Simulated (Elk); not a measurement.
An Elk run on CrB2 with settings drawn from a wide range, so not all are converged; totals and levels move with the basis, and no second program has checked them. Computed with DFT, Wu-Cohen GGA, all-electron APW+lo, Dirac cores, scalar-relativistic bands (Elk 11.2.3 with local patches). Elk's input is in atomic units.

Command: `OMP_NUM_THREADS=1 elk` The run took 0.03 s on 1 thread of Arm Neoverse N1, on a shared host, peak memory 0.04 GiB.

```
tasks
  0
  110
  115
  15

xctype
  26

rgkmax
  7

gmaxvr
  10

lmaxapw
  6

lmaxo
  6

lmaxi
  4

nrmtscf
  1.5

nempty
  4

epspot
  1e-07

epsengy
  1e-05

maxscl
  100

swidth
  0.004

stype
  1

lradstp
  4

mixtype
  3

hmaxvr
  4

reducebf
  0.5

spinpol
  .true.

tforce
  .true.

sppath
  './'

avec
  5.75833024211 0.00000000000 0.00000000000
  -2.87916512106 4.98686027296 0.00000000000
  0.00000000000 0.00000000000 5.95221341525

atoms
  2
  'Cr.in'
  1
  0.000000000000 0.000000000000 0.000000000000   0.000 0.000 -1.000
  'B.in'
  2
  0.333333333300 0.666666666700 0.500000000000   0.000 0.000 0.000
  0.666666666700 0.333333333300 0.500000000000   0.000 0.000 0.000

ngridk
  13 13 11
```

Muffin-tin radii in the species files: B 1.47, Cr 1.96 bohr.

The geometry is COD entry 1510641, unchecked; take it as a test cell. The listed cell was then made from it by scaling, straining or moving an atom.

Q: What does the run give?

A: It refused before any iteration.
```
Error(init0): requested spin-polarised run with spin-unpolarised
 exchange-correlation functional
```
